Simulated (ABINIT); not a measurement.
BiO:

```xyz
2
Lattice="1.9999 1.1546 3.1223 -1.9999 1.1546 3.1223 0.0000 -2.3093 3.1223" Properties=species:S:1:pos:R:3 pbc="T T T"
Bi    0.0000    0.0000    0.0681
O     0.0000    0.0000    2.5078
```

The cell comes from a database or a generator and needn't be the stable form of this composition.

Base run:

```yaml
Program: ABINIT 10.8.3 (patched build)
Functional: RPBE
Potentials_or_basis: JTH PAW PBE v2.0
Cutoff: 762 eV
k_mesh: 8 × 8 × 8
Occupations: fermi-dirac, width 0.05 eV
Spin: no spin polarisation
```

Its results: band gap on the k mesh none (metal or under the smearing width); pressure 1.8 GPa.

Task: After a change of settings the same cell gave: band gap on the k mesh none (metal or under the smearing width); pressure -2.9 GPa. Which change was it?
A. functional from RPBE to PW91
B. functional from RPBE to AM05
C. functional from RPBE to revPBE
D. functional from RPBE to BLYP

Result: B.

AM05 binds more tightly than RPBE, so the same cell stands under less pressure.

Caveats: the PAW data sets were made with another functional, which shifts forces and pressure a little; spin-orbit coupling is left out, which moves the levels of the heavy elements; an odd number of electrons without spin polarisation forces a metal; a magnetic or distorted state may lie lower.

Runs at the PBE level aren't shown here.

Time and hardware: 10 timed runs behind this (inputs of 2 atoms) took 1.7 to 6.7 min of wall time each (median 1.9 min), on one thread of Arm Neoverse V1. Among them: revPBE single point, 1.7 min; RPBE single point, 1.7 min; PW91 single point, 1.8 min; BLYP single point, 1.8 min; AM05 single point, 2 min. This isn't a like-for-like benchmark. The hosts were shared with other jobs, which can slow a run.
